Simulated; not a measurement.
Method: DFT PBE, scalar-relativistic, plane waves, PAW. All cells share a 420 eV cutoff and Γ-centred k meshes spaced at most about 0.3 Å⁻¹ (about 0.25 or finer for metals, 2π included). Spin is collinear in cells that carry moments; the others ran without spin or lost their moments.

Temperature and zero-point effects are left out.

Question: Order these relaxed structures of TiMn2 by energy, lowest first, with the energy over the lowest of them.
A.
(no moments)
```xyz
6
Lattice="3.1219 0.0000 0.0000 0.0000 3.1219 0.0000 0.0000 0.0000 8.9075" Properties=species:S:1:pos:R:3 pbc="T T T"
Ti    1.5610    1.5610    2.3050
Ti    1.5610    1.5610    6.6025
Mn    0.0000    0.0000    0.0000
Mn    1.5610    1.5610    0.0000
Mn    1.5610    0.0000    4.4537
Mn    0.0000    1.5610    4.4537
```

B.
(opposed, unequal moments (Ti +0.6, Mn -2.6 μB))
```xyz
3
Lattice="-1.3268 2.1756 3.7143 1.3268 -2.1756 3.7143 1.3268 2.1756 -3.7143" Properties=species:S:1:pos:R:3 pbc="T T T"
Ti    0.0000    0.0000    3.7143
Mn    1.3268    0.0000    1.3893
Mn    0.0000    2.1756    2.3251
```

Answer: B (0 meV/atom), A (206 meV/atom). Forms: B Immm; A P4/mmm. Counting all near atoms (those within 1.25 times the shortest distance at each site; a plus sign parts nearer from farther groups; a slash parts the counts of unlike sites): B has Ti 10, Mn 11; A has Ti 1+4, Mn 4/6/4+4. Both come from invented guesses. The lowest form computed isn't among them: it has the hexagonal Laves (C14) type, space group P6_3/mmc (No. 194), 12.6 Å³/atom, is reached from a cell as deposited in COD and lies 0.57 eV/atom below the best shown. Even the lowest of the cells shown lies +0.31 eV/atom against the elements.

Another magnetic order may lie lower. Cells relaxed within their symmetry can be saddle points. Some structure types and database cells were kept out of the candidates from the start, so a known form may be missing.
